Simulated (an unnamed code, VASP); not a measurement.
## Mg2Ge: VASP beside the unnamed code

```
CELL_PARAMETERS angstrom
0.00000 3.18661 3.18661
3.18661 0.00000 3.18661
3.18661 3.18661 0.00000
ATOMIC_POSITIONS crystal
Mg 0.25000 0.25000 0.25000
Mg 0.75000 0.75000 0.75000
Ge 0.00000 0.00000 0.00000
```

Alike in both runs: task single point; functional PBEsol; k mesh 10 × 10 × 10; occupations gaussian, width 0.05 eV; no spin polarisation.

|  | VASP | unnamed code |
| --- | --- | --- |
| version | VASP 6.6.1 | unnamed code |
| potentials or method | VASP PAW PBE potentials, release 64 (Mg, Ge_d) | scalar-relativistic, plane waves, PAW |
| plane-wave cutoff (eV) | 520 | 420 |
| valence electrons in the cell | 18 | 34 |

|  | VASP | unnamed code | unnamed code less VASP |
| --- | --- | --- | --- |
| gap on the k mesh at the Fermi level (eV) | 0.09 | 0.09 | +0.001 |
| least direct gap on the mesh (eV) | 1.01 | 1.01 | -0.005 |
| pressure (GPa) | -0.3 | -0.2 | +0.10 |

With one functional, cell and mesh, what is left measures potentials, basis and numerics. The two sets of potentials don't hold the same shells in valence.

Caveats: the PAW data sets were made with another functional, which shifts forces and pressure a little (VASP). A k mesh can miss the band edges.

Time and hardware:

|  | VASP | unnamed code |
| --- | --- | --- |
| wall time | not given | 13 s |
| run on | 1 core | 1 thread |
| processor | Intel Xeon Platinum 8488C (Sapphire Rapids) | not recorded |
| launch command | `mpirun -np 1 vasp_std > vasp.out` | `dft run input.yaml --threads 1 --pin off --max-ram 1331MiB --backend cpu --events-out ev --progress --plain --runs-dir out` |

Each time is that of a single run on a shared host, so it is rough. A time includes anything else that the run computed. The unnamed code was a development build. These times show the scale of the cost.
